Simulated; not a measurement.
## Point defect: Zn on a Ga site in GaP

Theory: DFT PBE, scalar-relativistic, plane waves, PAW. Run with 420 eV cutoff, 1×1×1 k-mesh, Gaussian smearing of 0.01 eV, collinear spin in charge 0 alone.

Host crystal, relaxed:

```yaml
crystal:
  lattice:
    - [0.00000, 2.75256, 2.75256]
    - [2.75256, 0.00000, 2.75256]
    - [2.75256, 2.75256, 0.00000]
  atoms:
    - { symbol: Ga, position: [0.00000, 0.00000, 0.00000] }
    - { symbol: P, position: [0.75000, 0.75000, 0.75000] }
```

Supercell of 32 atoms, rows in host cell vectors: 1 -3 1; -3 1 1; 1 1 -3. Atoms relax at the host's cell from a start displaced at random by 0.06 Å near the defect, so other minima may exist. The cell is small, so energies carry finite-size errors of tenths of an eV. The zone centre alone is far too coarse a mesh for this cell, so the numbers show that error and aren't the defect's converged properties. The host's Kohn–Sham gap is 1.58 eV.

Defect: Zn on a Ga site, charge -1.

Command:

```bash
dft run input.yaml --threads 4 --pin off --max-ram 8192MiB --backend cpu --events-out ev --progress --plain --runs-dir out
```

The input:

```yaml
crystal:
  lattice:
    - [-5.5051169544, 5.5051169544, -5.5051169544]
    - [5.5051169544, -5.5051169544, -5.5051169544]
    - [-5.5051169544, -5.5051169544, 5.5051169544]
  atoms:
    - { symbol: Zn, position: [0.4956582112, 0.2501973356, 0.2521959899] }
    - { symbol: Ga, position: [0.2479543108, 0.2503032238, 0.4977529044] }
    - { symbol: Ga, position: [6.22865e-05, 0.2503835999, 0.7508322829] }
    - { symbol: Ga, position: [0.7465374668, -0.0015502478, 0.2509757717] }
    - { symbol: Ga, position: [0.7473961464, 0.2503779682, -0.000118913] }
    - { symbol: Ga, position: [0.4995560103, -0.0013316628, 0.4977816573] }
    - { symbol: Ga, position: [0.2517755494, 0.0025940725, 0.7520797579] }
    - { symbol: Ga, position: [-0.0009145869, 0.7498743654, 0.2503471706] }
    - { symbol: Ga, position: [1.0006331481, 1.0033250922, 1.0039491976] }
    - { symbol: Ga, position: [0.7515152315, 0.7492809261, 0.5028643978] }
    - { symbol: Ga, position: [0.4995914877, 0.7508620434, 0.7508307424] }
    - { symbol: Ga, position: [0.2476544913, 0.497294843, 0.2509133286] }
    - { symbol: Ga, position: [0.2525505383, 0.7514638395, 0.0039838187] }
    - { symbol: Ga, position: [-0.0014250639, 0.5023165538, 0.5029213733] }
    - { symbol: Ga, position: [0.7511361229, 0.501892726, 0.7493543375] }
    - { symbol: Ga, position: [0.4995746381, 0.4981816025, -0.0002035993] }
    - { symbol: P, position: [0.4940849994, 0.0012733782, 0.2444796399] }
    - { symbol: P, position: [0.2499227892, 0.0006819183, 0.4976594327] }
    - { symbol: P, position: [0.0006889055, 0.0014965754, 0.7503930049] }
    - { symbol: P, position: [0.749557168, 0.7492736966, 0.2492432704] }
    - { symbol: P, position: [0.7484903411, 0.0004014556, -0.0006962574] }
    - { symbol: P, position: [0.4995806479, 0.7491782113, 0.4985611509] }
    - { symbol: P, position: [0.2507207483, 0.7515455808, 0.7504328917] }
    - { symbol: P, position: [-0.0014928181, 0.5003663064, 0.2492798446] }
    - { symbol: P, position: [0.000665846, 0.7514725745, -0.0003183068] }
    - { symbol: P, position: [0.7478374532, 0.5004828644, 0.4978753812] }
    - { symbol: P, position: [0.499557776, 0.5000273708, 0.7472659617] }
    - { symbol: P, position: [0.251553788, 0.2518330954, 0.2483103537] }
    - { symbol: P, position: [0.2496000965, 0.4992969811, -0.0007356721] }
    - { symbol: P, position: [-0.001535925, 0.2503801263, 0.4985652551] }
    - { symbol: P, position: [0.7492109799, 0.2503229946, 0.7473122369] }
    - { symbol: P, position: [0.504868817, 0.2517032012, -0.0003484661] }
  host:
    lattice:
      - [0.0, 2.7525584772, 2.7525584772]
      - [2.7525584772, 0.0, 2.7525584772]
      - [2.7525584772, 2.7525584772, 0.0]
    atoms:
      - { symbol: Ga, position: [0.0, 0.0, 0.0] }
      - { symbol: P, position: [0.75, 0.75, 0.75] }
total_charge: -1
basis:
  ecutwfc: 420
  xc_grid: 2
kpoints:
  mp_grid: { grid: [1, 1, 1], shift: [0.0, 0.0, 0.0] }
hamiltonian:
  xc: pbe
scf:
  occupations: { method: gaussian, width: 0.01 }
output:
  forces: true
  stress: false
  eigenvalues: true
  charged_corrections:
    defect_position: [0.5, 0.25, 0.25]
    epsilon: [[12.8536, 0.0, 0.0], [0.0, 12.8536, 0.0], [0.0, 0.0, 12.8536]]
relax:
  adjacent_minimum: "off"
  f_tol: 0.025
  max_steps: 45
```

From the output:

```
Warning: RAYON_NUM_THREADS=4 ignored (pool sized by the plan → 4); use --threads N
Crystal: 32 atoms, lattice volume = 667.359 Å³
Basis set: ecut = 420 eV, 13067 PW (Γ), exchange–correlation on 128×128×128 points (8 copies of the dense FFT grid, shifted against one another)
Bands: 176, of which v1, the nominal top of the filled ones, is band 144 counted from 1 (143 counted from 0)
Symmetry: 1 space group operations
Space group: P1 (ITA 1), of the structure as read, at distance tolerance 8.7e-5 Å
k-points: 1
relax step   1: F+E_penalty+E_count = -72157.76132395 eV  Δ(F+E_penalty+E_count) = +0.000e0 eV  max|allowed force component| = 7.116e-1 eV/Å  Δτ_max = 0.0000 Å
relax step   2: F+E_penalty+E_count = -72157.83326347 eV  Δ(F+E_penalty+E_count) = -7.194e-2 eV  max|allowed force component| = 2.383e-1 eV/Å  Δτ_max = 0.0499 Å
relax step   3: F+E_penalty+E_count = -72157.84930714 eV  Δ(F+E_penalty+E_count) = -1.604e-2 eV  max|allowed force component| = 5.697e-3 eV/Å  Δτ_max = 0.0354 Å
relax step   4: F+E_penalty+E_count = -72157.84930846 eV  Δ(F+E_penalty+E_count) = -1.315e-6 eV  max|allowed force component| = 5.821e-3 eV/Å  Δτ_max = 0.0000 Å
SCF converged after 4 iterations
Free energy (F): -72157.849308 eV
E sigma→0 (E₀):  -72157.849308 eV
Fermi energy:    7.586027 eV
```

The relaxation gained 0.09 eV in 4 steps. Time: 18 s on 4 threads of Intel(R) Xeon(R) Processor @ 2.70GHz, with other jobs on the host, peak memory 0.8 GiB.